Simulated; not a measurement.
**LaIrSi3**

Level of theory: DFT, PBE with spin–orbit coupling, two-component spinors; plane waves to 420 eV with PAW datasets, 10×10×10 k-mesh, Gaussian smearing of 0.05 eV. The datasets are the program's generated set soft_2.

```xyz
5
Lattice="-2.1497 2.1497 4.9425 2.1497 -2.1497 4.9425 2.1497 2.1497 -4.9425" Properties=species:S:1:pos:R:3 pbc="T T T"
La    0.0000    0.0000   -0.0133
Si    0.0000    2.1497    2.5930
Si    2.1497    0.0000    2.5930
Si    0.0000    0.0000    4.0742
Ir    0.0000    0.0000    6.4651
```

The chain of runs began from a cell as deposited in COD, expanded in volume.

The run above is the reference. The same cell was run again with other input settings; several of them aren't fit for production, so the rows show the settings' effect and aren't properties of the material.

| keys changed | outcome | ΔE (meV/atom) | P (GPa) | gap on the mesh (eV) | cell moment (μB) | largest force component (eV/Å) | SCF iterations | rough core-seconds | new warnings |
| --- | --- | --- | --- | --- | --- | --- | --- | --- | --- |
| none (reference) | converged | 0.0 | 0.0 | metal | 0.00 (no moment typed) | 0.004 | – | – | – |
| basis.xc_grid: 4 | converged | 0.0 | 0.0 | metal | 0.00 (no moment typed) | 0.004 | 10 | 210 | – |
| scf.mixing.preconditioner: "kerker_dos" | converged | 0.0 | 0.0 | metal | 0.00 (no moment typed) | 0.004 | 9 | 190 | – |

These changes also left energy (to 0.1 meV/atom), pressure, gap, moment and forces as in the reference: scf.lower_state_search: "off" | scf.initial_density.chi_scale: 0.0.

ΔE is the energy with the smearing extrapolated to zero. It is left out where the change alters the Hamiltonian or the spin treatment. The varied runs start from atomic densities (corrected by the program's trained start where that serves), with the default search for lower states unless a row changes it.

(1) What happens with these changes: hamiltonian.hubbard: {"sites": [{"species": "La", "l": "f", "u_eff": 4.0}], "double_counting": "fll"}?

Answer:

(1) outcome converged, P (GPa) 0.8, gap on the mesh (eV) metal, cell moment (μB) 0.00 (no moment typed), largest force component (eV/Å) 0.058, SCF iterations 8, rough core-seconds 190, new warnings filled band counts differ across k points.

Changing scf.mixing.preconditioner only steers the path to self-consistency, so the energy stays within 0.5 meV/atom.

Changing scf.initial_density.chi_scale only steers the path to self-consistency, so the energy stays within 0.5 meV/atom.

1 further run (cut off, refused for memory, with changed atoms or starts, or in doubt) is left out.
